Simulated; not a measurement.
# BiBrO (P4/nmm): a series of runs

One crystal, BiBrO, is run at these levels: PBEsol, RPBE, r2SCAN; tasks: band structure.

Program: an electronic-structure code. These are calculated values, not measurements. Logs are shortened: lines on timing, memory, paths and dates and some standing lists are left out, and cuts for length are marked.

## (1) Starting point

The structure is tetragonal, space group P4/nmm (No. 129). Conventional cell: a = 3.916 Å, b = 3.916 Å, c = 8.077 Å, α = 90.00°, β = 90.00°, γ = 90.00°. Bi (site symmetry 4mm) is surrounded by 4 O at 2.32 Å. Around Br (site symmetry 4mm) lie 4 Bi at 3.18 Å and 4 O at 3.42 Å. O (site symmetry -4m2) is surrounded by 4 Bi at 2.32 Å.

## (2) Band structure, PBEsol, spin-orbit coupling, no magnetisation

input.yaml

```yaml
crystal:
  lattice:
    - [3.916, 0.0, 0.0]
    - [0.0, 3.916, 0.0]
    - [0.0, 0.0, 8.077]
  atoms:
    - { symbol: Bi, position: [0.5, 0.0, 0.846] }
    - { symbol: Bi, position: [0.0, 0.5, 0.154] }
    - { symbol: Br, position: [0.5, 0.0, 0.347] }
    - { symbol: Br, position: [0.0, 0.5, 0.653] }
    - { symbol: O, position: [0.5, 0.5, 0.0] }
    - { symbol: O, position: [0.0, 0.0, 0.0] }
hamiltonian:
  xc: pbesol
  pseudopotentials: { kind: paw_fr }
magnetization:
  noncollinear: true
  spin_orbit: true
kpoints:
  mp_grid: { grid: [5, 5, 3] }
  band_path:
    path:
      - [[0.0, 0.0, 0.0], [0.0, 0.5, 0.0], [0.5, 0.5, 0.0], [0.0, 0.0, 0.0], [0.0, 0.0, 0.5], [0.0, 0.5, 0.5], [0.5, 0.5, 0.5], [0.0, 0.0, 0.5]]
      - [[0.0, 0.5, 0.0], [0.0, 0.5, 0.5]]
      - [[0.5, 0.5, 0.0], [0.5, 0.5, 0.5]]
    npoints: 14
scf:
  occupations: { method: fermi_dirac, width: 0.05 }
  n_extra_bands: 15
output:
  forces: true
  stress: true
  eigenvalues: true
  fatbands: true
```

Potentials or basis: built-in PAW.

Run with:

```sh
$ dft run input.yaml --threads 2 --pin off --max-ram 5632MiB --backend cpu --events-out ev --progress --plain --runs-dir out
```

What it wrote:

```text
Warning: RAYON_NUM_THREADS=2 ignored (pool sized by the plan → 2); use --threads N
scf.n_extra_bands = 15 over 56 filled bands (N_el = 56.0): the run solves 71 bands
Engine: dft, x86_64-unknown-linux-gnu
Pseudopotentials: kind: paw_fr
Pseudopotential: Bi, paw_fr, valence charge 15, recommended cutoff 420 eV (normal), Bi.paw#standard-fr
Pseudopotential: Br, paw_fr, valence charge 7, recommended cutoff 420 eV (normal), Br.paw#standard-fr
Pseudopotential: O, paw_fr, valence charge 6, recommended cutoff 420 eV (normal), O.paw#standard-fr
Functional definition: PBEsol
  exchange = pbesol_x
  correlation = pbesol_c
non-collinear run that drives no moment, with spin-orbit: no starting moment large enough to seed its density (crystal.atoms[].spin), no starting occupations that ask for one, no magnetisation constraint and no magnetic field, so the semilocal B_xc is pinned to zero
Crystal: 6 atoms, lattice volume = 123.861 Å³
Basis set: ecut = 420 eV, 2419 PW (Γ), exchange–correlation on 54×54×108 points (8 copies of the dense FFT grid, shifted against one another)
Bands: 71, of which v1, the nominal top of the filled ones, is band 56 counted from 1 (55 counted from 0)
Symmetry: 16 space group operations + 16 with time reversal
Magnetic group: BNS 129.412 (UNI 1072), of the structure as read, at distance tolerance 5.0e-5 Å
k-points: 12 of 75
Projection manifold: j_resolved (fully-relativistic pseudo-atomic orbitals)
Non-local potential: Bi, projectors of the file, l = 0: 2, l = 1: 4, l = 2: 4, l = 3: 4
Non-local potential: Br, projectors of the file, l = 0: 2, l = 1: 4, l = 2: 4
Non-local potential: O, projectors of the file, l = 0: 2, l = 1: 4, l = 2: 2
PAW form: soft (Blöchl's): semilocal exchange-correlation on the pseudo side does not see the compensation charge
PAW frozen core: Bi, regenerated for the run's functional, and the local potential with it (the file was generated under x = pbe(κ = 0.804, μ = 0.2195149727645171), c = pbe(β = 0.06672455060314922))
[... 32 lines left out ...]
Harris-Foulkes:  -31162.201133 eV  (|F-HF|=9.75e-10)
Internal energy: -31162.201133 eV  (E = F + TS)
E sigma→0 (E₀):  -31162.201133 eV
Fermi energy:    8.419347 eV
--- Per-component energies (eV) ---
  E_band       = -227.617719
  E_kinetic    = 1220.449228
  E_local      = -5444.337526  (includes V_loc(G=0)·N_el)
  E_nonlocal   = 1371.447322
  E_hartree    = 1990.878089
  E_xc         = -972.243052
  E_vxc        = -686.021553  (∫ρ·V_xc dr)
  E_paw        = -25812.429190  (= ΣΔE_a)
  E_vpaw       = -670.914775  (= ΣTr[D̂ρ^β])
  E_aug_tail   = 0.004081  (compensation charges beyond the density's cutoff)
  E_ewald      = -3516.430001
  E_core_change = 0.459916  (= ΣΔE_core)
  E_smearing   = -0.000000  (= −TS)
  E_closure    = 0.000000  (closes the sum)
  Σ components = -31162.201133   (vs F -31162.201133, Δ=0.00e0)
--- Forces (eV/Å), atoms counted from 1 ---
  atom   1  Bi    -0.00000000     0.00000000    -0.27875314
  atom   2  Bi     0.00000000     0.00000000     0.27875314
  atom   3  Br     0.00000000     0.00000000    -0.13450043
  atom   4  Br    -0.00000000     0.00000000     0.13450043
  atom   5  O     -0.00000000     0.00000000     0.00000000
  atom   6  O      0.00000000     0.00000000    -0.00000000
  max |Σ_I F_I| component: 5.55e-17 eV/Å
--- Stress (GPa, compression-positive) ---
        0.247743       0.000000      -0.000000
        0.000000       0.247743      -0.000000
       -0.000000      -0.000000       0.625274
  P = ⅓ Tr σ = 0.3736 GPa (3.736 kbar)
--- Band table (eV; the first three rows and the last of 12) ---
  k-point 0: bands = ["-16.0752", "-16.0752", "-16.0461", "-16.0461", "-16.0349", "-16.0349", "-16.0219", "-16.0219", "-13.2458", "-13.2458", "-13.0911", "-13.0911", "-13.0579", "-13.0579", "-13.0456", "-13.0456", "-13.0419", "-13.0419", "-12.9957", "-12.9957", "-11.2497", "-11.2497", "-8.6691", "-8.6691", "-6.2431", "-6.2431", "-6.0128", "-6.0128", "-2.0469", "-2.0469", "0.2747", "0.2747", "2.3121", "2.3121", "2.7760", "2.7760", "5.1995", "5.1995", "5.4060", "5.4060", "5.6387", "5.6387", "5.6838", "5.6838", "6.2082", "6.2082", "6.2670", "6.2670", "6.4088", "6.4088", "6.5363", "6.5363", "6.8369", "6.8369", "6.8911", "6.8911", "9.4367", "9.4367", "9.9392", "9.9392", "12.1177", "12.1177", "13.1042", "13.1042", "13.3123", "13.3123", "14.2382", "14.2382", "14.7235", "14.7235", "15.4720"]
  k-point 1: bands = ["-16.0752", "-16.0752", "-16.0461", "-16.0461", "-16.0349", "-16.0349", "-16.0219", "-16.0219", "-13.2459", "-13.2459", "-13.0911", "-13.0911", "-13.0579", "-13.0579", "-13.0456", "-13.0456", "-13.0419", "-13.0419", "-12.9957", "-12.9957", "-11.2487", "-11.2487", "-8.6692", "-8.6692", "-6.3722", "-6.3722", "-5.8668", "-5.8668", "-2.0558", "-2.0558", "0.2374", "0.2374", "2.3194", "2.3194", "2.7826", "2.7826", "5.1343", "5.1343", "5.4052", "5.4052", "5.5045", "5.5045", "5.6629", "5.6629", "6.0735", "6.0735", "6.3481", "6.3481", "6.4413", "6.4413", "6.6140", "6.6140", "7.0767", "7.0767", "7.2507", "7.2507", "9.2667", "9.2667", "9.5587", "9.5587", "11.8190", "11.8190", "12.9621", "12.9621", "13.3170", "13.3170", "14.4475", "14.4475", "14.7984", "14.7984", "15.3093"]
  k-point 2: bands = ["-16.0753", "-16.0753", "-16.0426", "-16.0426", "-16.0330", "-16.0330", "-16.0269", "-16.0269", "-13.2486", "-13.2486", "-13.0905", "-13.0905", "-13.0754", "-13.0754", "-13.0493", "-13.0493", "-13.0339", "-13.0339", "-13.0154", "-13.0154", "-10.9601", "-10.9601", "-8.8501", "-8.8501", "-6.1156", "-6.1156", "-5.9034", "-5.9034", "-2.2109", "-2.2109", "-0.2464", "-0.2464", "2.4680", "2.4680", "2.9369", "2.9369", "4.4429", "4.4429", "5.0376", "5.0376", "5.2084", "5.2084", "5.3490", "5.3490", "5.6417", "5.6417", "6.4935", "6.4935", "6.6200", "6.6200", "6.8419", "6.8419", "7.1254", "7.1254", "7.2581", "7.2581", "10.1738", "10.1738", "10.4733", "10.4733", "12.0626", "12.0626", "12.6347", "12.6347", "12.8294", "12.8294", "13.9745", "13.9745", "15.6054", "15.6054", "15.6904"]
  k-point 11: bands = ["-16.0815", "-16.0815", "-16.0676", "-16.0676", "-16.0173", "-16.0173", "-16.0099", "-16.0099", "-13.2611", "-13.2611", "-13.2155", "-13.2155", "-13.0423", "-13.0423", "-13.0276", "-13.0276", "-13.0064", "-13.0064", "-13.0027", "-13.0027", "-9.6861", "-9.6861", "-9.4042", "-9.4042", "-5.6403", "-5.6403", "-5.5871", "-5.5871", "-2.5820", "-2.5820", "-2.2896", "-2.2896", "2.3734", "2.3734", "2.8667", "2.8667", "3.7644", "3.7644", "4.6158", "4.6158", "4.8200", "4.8200", "5.3623", "5.3623", "5.6133", "5.6133", "5.7807", "5.7807", "6.1547", "6.1547", "6.2828", "6.2828", "6.5831", "6.5831", "6.6794", "6.6794", "10.3547", "10.3547", "11.0824", "11.0824", "12.4242", "12.4242", "12.8326", "12.8326", "13.4769", "13.4769", "13.8314", "13.8314", "16.5066", "16.5066", "17.0930"]
```

bands.tsv:

```text
[... 91 lines left out ...]
```

Wall time 90 s (2 threads of Intel Xeon 6975P-C (Granite Rapids), shared host); peak memory 1.4 GiB.

What came out:

```
Free energy             : -31162.2011 eV
Pressure                : 0.4 GPa
Largest force           : 0.279 eV/Å
Band gap on the k mesh  : 1.77 eV, indirect (least direct gap 2.02 eV)
Band gap along the path : 1.74 eV, indirect (least direct gap 1.90 eV)
```

Forces in eV/Å, atoms in the order of the input:
```
Bi   0.000  0.000 -0.279
Bi   0.000  0.000  0.279
Br   0.000  0.000 -0.135
Br   0.000  0.000  0.135
O    0.000  0.000  0.000
O    0.000  0.000  0.000
```

Stress tensor (GPa, compression positive):
```
0.25 0.00 0.00
0.00 0.25 0.00
0.00 0.00 0.63
```

Levels at the corners of the path, in eV from the valence-band top:
```csv
point,band 54,band 55,band 56,band 57,band 58,band 59
Γ,-0.67,-0.62,-0.62,1.93,1.93,2.43
X,-0.16,-0.16,-0.16,3.35,3.35,3.35
M,-0.84,-0.84,-0.84,2.85,2.85,2.85
Γ,-0.67,-0.62,-0.62,1.93,1.93,2.43
Z,-0.38,-0.14,-0.14,1.76,1.76,1.85
R,-0.13,-0.13,-0.13,3.27,3.27,3.27
A,-1.17,-1.17,-1.17,3.39,3.39,3.39
Z,-0.38,-0.14,-0.14,1.76,1.76,1.85
X,-0.16,-0.16,-0.16,3.35,3.35,3.35
R,-0.13,-0.13,-0.13,3.27,3.27,3.27
M,-0.84,-0.84,-0.84,2.85,2.85,2.85
A,-1.17,-1.17,-1.17,3.39,3.39,3.39
```

Caveat: the PAW data sets come from PBE, with cores solved anew for the run's functional, which leaves a small shift of forces and pressure. As with any semilocal functional, this PBEsol gap is likely too small.

## (3) Band structure, RPBE

input.yaml: that of step 2 with these lines changed.

```diff
@@ -13,9 +13,6 @@
 hamiltonian:
-  xc: pbesol
-  pseudopotentials: { kind: paw_fr }
-magnetization:
-  noncollinear: true
-  spin_orbit: true
+  xc: rpbe
+  pseudopotentials: { kind: paw }
 kpoints:
-  mp_grid: { grid: [5, 5, 3] }
+  mp_grid: { grid: [7, 7, 4] }
   band_path:
@@ -33,2 +30,2 @@
   eigenvalues: true
-  fatbands: true
+  fatbands: false
```

Potentials or basis: built-in PAW.

Run with:

```sh
$ dft run input.yaml --threads 2 --pin off --max-ram 5632MiB --backend cpu --events-out ev --progress --plain --runs-dir out
```

What it wrote:

```text
Warning: RAYON_NUM_THREADS=2 ignored (pool sized by the plan → 2); use --threads N
scf.n_extra_bands = 15 over 28 filled bands (N_el = 56.0): the run solves 43 bands
[... 77 lines left out ...]
  k-point 1: bands = ["-14.5866", "-14.3902", "-14.3902", "-14.3853", "-14.3769", "-14.3532", "-14.3303", "-14.3206", "-14.3206", "-14.3023", "-11.0071", "-8.5525", "-6.0059", "-5.5820", "-1.7756", "0.4658", "3.0176", "3.0176", "5.7860", "5.9092", "5.9092", "5.9272", "6.5481", "6.5481", "6.7234", "7.1154", "7.1154", "7.3129", "10.0865", "10.7937", "12.6934", "12.6934", "14.4744", "14.4744", "14.8758", "15.9006", "16.4870", "17.7750", "19.4941", "20.0442", "20.0442", "20.4419", "21.0612"]
  k-point 2: bands = ["-14.5866", "-14.3902", "-14.3902", "-14.3852", "-14.3769", "-14.3532", "-14.3303", "-14.3206", "-14.3206", "-14.3023", "-11.0065", "-8.5525", "-6.0676", "-5.5089", "-1.7821", "0.4434", "3.0226", "3.0226", "5.7858", "5.8325", "5.8793", "5.8793", "6.4817", "6.4817", "6.8124", "7.2334", "7.2334", "7.5514", "10.0165", "10.4124", "12.6132", "12.6132", "14.5099", "14.5099", "15.0847", "15.5990", "17.5858", "17.8348", "19.0251", "20.1531", "20.1531", "20.2868", "20.6150"]
  k-point 29: bands = ["-14.5724", "-14.5642", "-14.3658", "-14.3632", "-14.3277", "-14.3268", "-14.3190", "-14.3189", "-14.3141", "-14.3098", "-9.4412", "-9.3001", "-5.2804", "-5.2523", "-2.2949", "-2.1464", "3.0004", "3.2259", "4.3563", "4.9342", "5.3906", "5.7016", "5.7602", "5.8792", "6.5930", "6.6948", "6.7546", "6.7624", "11.4531", "11.9715", "13.0473", "13.4399", "13.5244", "13.7007", "17.6124", "17.9760", "18.6870", "18.7994", "19.2149", "19.7234", "20.5149", "20.8690", "22.1000"]
```

bands.tsv:

```text
# k_distance	band_0	band_1	band_2	band_3	band_4	band_5	band_6	band_7	band_8	band_9	band_10	band_11	band_12	band_13	band_14	band_15	band_16	band_17	band_18	band_19	band_20	band_21	band_22	band_23	band_24	band_25	band_26	band_27	band_28	band_29	band_30	band_31	band_32	band_33	band_34	band_35	band_36	band_37	band_38	band_39	band_40	band_41	band_42
[... 149 lines left out ...]
6.644940	-23.508682	-23.508682	-23.299859	-23.299859	-23.260418	-23.260418	-23.252705	-23.252705	-23.241559	-23.241559	-18.270983	-18.270983	-14.180781	-14.180781	-11.232948	-11.232948	-5.790950	-5.790950	-4.325202	-4.325202	-3.509961	-3.509961	-3.093301	-3.093301	-2.332468	-2.332468	-2.213685	-2.213685	2.887086	2.887086	4.248704	4.248704	4.607961	4.607961	8.913627	8.913627	9.950496	9.950496	10.753773	10.753773	11.675280	11.675280	14.235684
```

Wall time 8 s (2 threads of Intel Xeon 6975P-C (Granite Rapids), shared host); peak memory 0.63 GiB.

What came out:

```
Free energy             : -31542.9173 eV
Pressure                : 6.5 GPa
Largest force           : 0.533 eV/Å
Band gap on the k mesh  : 2.26 eV, indirect (least direct gap 2.47 eV)
Band gap along the path : 2.25 eV, indirect (least direct gap 2.47 eV)
```

Forces on the atoms (eV/Å):
```
Bi   0.000  0.000 -0.533
Bi   0.000  0.000  0.533
Br   0.000  0.000  0.018
Br   0.000  0.000 -0.018
O    0.000  0.000  0.000
O    0.000  0.000  0.000
```

Levels at the corners of the path, in eV from the valence-band top:
```
point  band 26  band 27  band 28  band 29  band 30  band 31
    Γ    -0.82    -0.82    -0.70     2.44     3.36     5.01
    X    -0.60    -0.15    -0.15     4.42     4.42     4.94
    M    -1.04    -0.83    -0.83     3.41     3.41     5.22
    Γ    -0.82    -0.82    -0.70     2.44     3.36     5.01
    Z    -0.53    -0.53    -0.21     2.25     2.65     4.85
    R    -0.61    -0.13    -0.13     4.25     4.25     4.99
    A    -1.16    -1.04    -1.04     4.06     4.06     5.42
    Z    -0.53    -0.53    -0.21     2.25     2.65     4.85
    X    -0.60    -0.15    -0.15     4.42     4.42     4.94
    R    -0.61    -0.13    -0.13     4.25     4.25     4.99
    M    -1.04    -0.83    -0.83     3.41     3.41     5.22
    A    -1.16    -1.04    -1.04     4.06     4.06     5.42
```

Caveat: spin-orbit coupling is left out, which as a rule narrows the gap of such compounds by several tenths of an eV; the PAW data sets come from PBE, with cores solved anew for the run's functional, which leaves a small shift of forces and pressure.

## (4) Band structure, r2SCAN

input.yaml: that of step 3 with these lines changed.

```diff
@@ -13,3 +13,3 @@
 hamiltonian:
-  xc: rpbe
+  xc: r2scan
   pseudopotentials: { kind: paw }
```

Run with:

```sh
$ dft run input.yaml --threads 2 --pin off --max-ram 5632MiB --backend cpu --events-out ev --progress --plain --runs-dir out
```

Run time: 12 s. Hardware: 2 threads of Intel Xeon 6975P-C (Granite Rapids), shared host; peak memory 0.84 GiB.

It converged, with:

```yaml
Free_energy: -31547.2129 eV
Pressure: 1.5 GPa
Largest_force: 0.090 eV/Å
Band_gap_on_the_k_mesh: 2.56 eV, indirect (least direct gap 2.76 eV)
Band_gap_along_the_path: 2.55 eV, indirect (least direct gap 2.76 eV)
```

Forces in eV/Å, atoms in the order of the input:
```
Bi   0.000  0.000 -0.056
Bi   0.000  0.000  0.056
Br   0.000  0.000 -0.090
Br   0.000  0.000  0.090
O    0.000  0.000  0.000
O    0.000  0.000  0.000
```

Levels at the corners of the path, in eV from the valence-band top:
```
point  band 26  band 27  band 28  band 29  band 30  band 31
    Γ    -0.86    -0.86    -0.70     2.78     3.66     5.40
    X    -0.65    -0.16    -0.16     4.82     4.82     5.32
    M    -1.18    -0.89    -0.89     3.77     3.77     5.61
    Γ    -0.86    -0.86    -0.70     2.78     3.66     5.40
    Z    -0.57    -0.57    -0.21     2.55     2.98     5.23
    R    -0.66    -0.13    -0.13     4.65     4.65     5.36
    A    -1.22    -1.18    -1.18     4.43     4.43     5.81
    Z    -0.57    -0.57    -0.21     2.55     2.98     5.23
    X    -0.65    -0.16    -0.16     4.82     4.82     5.32
    R    -0.66    -0.13    -0.13     4.65     4.65     5.36
    M    -1.18    -0.89    -0.89     3.77     3.77     5.61
    A    -1.22    -1.18    -1.18     4.43     4.43     5.81
```

Caveat: spin-orbit coupling is left out, which as a rule narrows the gap of such compounds by several tenths of an eV; the PAW data sets come from PBE, with cores solved anew for the run's functional, which leaves a small shift of forces and pressure. r2SCAN opens gaps a little over a GGA but as a rule still falls short of measured ones.

## (5) The runs side by side

| level | spin | k mesh | cutoff (eV) | gap on the mesh (eV) | pressure (GPa) | largest force (eV/Å) |
| --- | --- | --- | --- | --- | --- | --- |
| PBEsol | SOC, no magnetisation | 5 × 5 × 3 | 420 | 1.77 | 0.4 | 0.28 |
| RPBE | off | 7 × 7 × 4 | 420 | 2.26 | 6.5 | 0.53 |
| r2SCAN | off | 7 × 7 × 4 | 500 | 2.56 | 1.5 | 0.09 |

Alike in all rows: task band structure; potentials or basis built-in PAW; cell as given; smearing fermi-dirac 0.05 eV.

The pressure there spans 0.4 GPa (PBEsol) to 6.5 GPa (RPBE); a positive pressure means that this level wants a larger cell, a negative one a smaller.

Caveats: the PAW data sets come from PBE, with cores solved anew for the run's functional, which leaves a small shift of forces and pressure; spin-orbit coupling is left out, which as a rule narrows the gap of such compounds by several tenths of an eV (some runs).

Total energies depend on the potentials used, so only differences within one code and one set of settings carry meaning.
